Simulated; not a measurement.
Sr2NCl, DFT, PBEsol, all-electron LAPW, scalar-relativistic, run on 1 thread of Arm Neoverse V1 on a shared host.

The cell is COD entry 1528370, as deposited and not checked against the literature; nothing was relaxed. The listed cell was then made from it by scaling, straining or moving an atom.

Command: `dft run input.yaml --threads 1 --pin off --max-ram 4096MiB --backend cpu --events-out ev --progress --plain --runs-dir out`

```yaml
crystal:
  lattice:
    - [1.903856411, 1.0779903371, 6.9505658003]
    - [-1.9847408242, 1.0974333233, 6.9700087864]
    - [-0.0236040867, -2.2799121605, 6.9771254133]
  atoms:
    - { symbol: Sr, position: [0.2308, 0.2308, 0.2308] }
    - { symbol: Sr, position: [0.7692, 0.7692, 0.7692] }
    - { symbol: "N", position: [0.5, 0.5, 0.5] }
    - { symbol: Cl, position: [0.0, 0.0, 0.0] }
kpoints:
  mp_grid: { grid: [9, 9, 9] }
  band_path:
    path:
      - [0.0, 0.0, 0.0]
      - [0.0, 0.0, -0.5]
      - [0.5, 0.5, 0.5]
      - [0.0, 0.0, 0.0]
      - [0.0, -0.5, 0.0]
      - [0.5, 0.0, 0.0]
      - [0.0, 0.0, 0.0]
      - [0.5, 0.0, 0.5]
      - [0.0, -0.5, -0.5]
    npoints: 5
scf:
  occupations: { method: fermi_dirac, width: 0.02 }
hamiltonian:
  xc: pbesol
  pseudopotentials: { kind: all_electron, lapw: { basis_error: 0.001 } }
output:
  forces: true
  stress: true
  eigenvalues: true
```

**Question.** How large is the problem that the program sets up?

**Answer.** 365 irreducible k-points, 613 plane waves at Γ, 46 bands.

**Question.** About how long does it take, and how much memory does it use?

**Answer.** 4.8 min of wall time for 10 SCF iterations, with a peak of 2.1 GiB. Times on shared machines scatter by tens of per cent.
